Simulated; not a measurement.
## CoCN: relaxation of cell and atoms with RPBE+D3(BJ)

The system is CoCN.

```
Co N C
1.0
     1.40199    0.80944    3.60704
    -1.40199    0.80944    3.60704
     0.00000   -1.61888    3.60704
Co N C
1 1 1
Direct
  0.00250 0.00250 0.00250
  0.56183 0.56183 0.56183
  0.44488 0.44488 0.44488
```

The cell comes from a database or a generator and needn't be the stable form of this composition.

* Program: an electronic-structure code
* Task: relaxation of cell and atoms
* Functional: RPBE
* Dispersion: D3(BJ)
* Potentials or basis: built-in PAW
* Cutoff: 420 eV (not typed: the program's choice for these potentials)
* k mesh: 11 × 11 × 11
* Occupations: fermi-dirac, width 0.05 eV
* Spin: collinear spin, ferromagnetic start
* Starting moments: [2.0, 0.0, 0.0] μB

```json
{
  "Relaxed volume": "7.65 Å³/atom",
  "Relaxed cell": "a = 3.913 Å, b = 3.913 Å, c = 3.913 Å, α = 40.68°, β = 40.68°, γ = 40.68°",
  "Space group after relaxing (to 0.05 Å)": "R3m (No. 160)",
  "Energy gained by relaxing": "26.7 meV/atom",
  "Ionic steps": "9",
  "Pressure after relaxing": "0.0 GPa",
  "Band gap on the k mesh": "none (metal or under the smearing width)",
  "Net moment": "0.00 μB per cell",
  "Absolute moment": "0.00 μB per cell"
}
```

Step by step:
```
step  energy change (eV)  largest force (eV/Å)  volume (Å³)
   1              0.0000                0.0185        24.56
   2             -0.0617                0.2743        23.74
   3             -0.0843                0.1360        22.89
   4             -0.0845                0.0614        22.99
   5             -0.0845                0.0084        22.98
   6             -0.0846                0.0002        22.98
   7             -0.0800                0.0010        22.98
   8             -0.0801                0.0010        22.96
   9             -0.0800                0.0010        22.96
```

Final structure:
```cif
data_structure
_symmetry_space_group_name_H-M 'P 1'
_symmetry_Int_Tables_number 1
_cell_length_a 3.9127
_cell_length_b 3.9127
_cell_length_c 3.9127
_cell_angle_alpha 40.676
_cell_angle_beta 40.676
_cell_angle_gamma 40.676
_cell_volume 22.96
loop_
_atom_site_label
_atom_site_type_symbol
_atom_site_fract_x
_atom_site_fract_y
_atom_site_fract_z
_atom_site_occupancy
Co1 Co 0.00259 0.00259 0.00259 1
N1 N 0.56196 0.56196 0.56196 1
C1 C 0.44466 0.44466 0.44466 1
```

Levels at points of the mesh, in eV from the Fermi level:
Spin up:
| k point | band 11 | band 12 | band 13 | band 14 | band 15 | band 16 |
| --- | --- | --- | --- | --- | --- | --- |
| (0.00, 0.00, 0.00) | -2.20 | -1.68 | -1.59 | -1.59 | 6.78 | 6.78 |
Spin down:
| k point | band 11 | band 12 | band 13 | band 14 | band 15 | band 16 |
| --- | --- | --- | --- | --- | --- | --- |
| (0.00, 0.00, 0.00) | -2.20 | -1.68 | -1.59 | -1.59 | 6.78 | 6.78 |

Wall time 6.3 min on 2 threads of Intel(R) Xeon(R) Processor @ 2.50GHz (Skylake/Cascade Lake) (shared host), peak memory 0.49 GiB.

Caveat: the starting moments collapsed, and a magnetic state may lie lower; the plane-wave basis is chosen anew once the cell has moved, so the energies of steps on either side of that aren't comparable; the pressure holds a Pulay correction of +0.6 GPa for the finite cutoff; pairwise dispersion overbinds metals, which lowers pressure and volume; the PAW data sets come from PBE, with cores solved anew for the run's functional, which leaves a small shift of forces and pressure; the starting moments weren't kept. With open d or f shells a metallic result of RPBE can be an artefact of self-interaction; +U or a hybrid may open a gap.
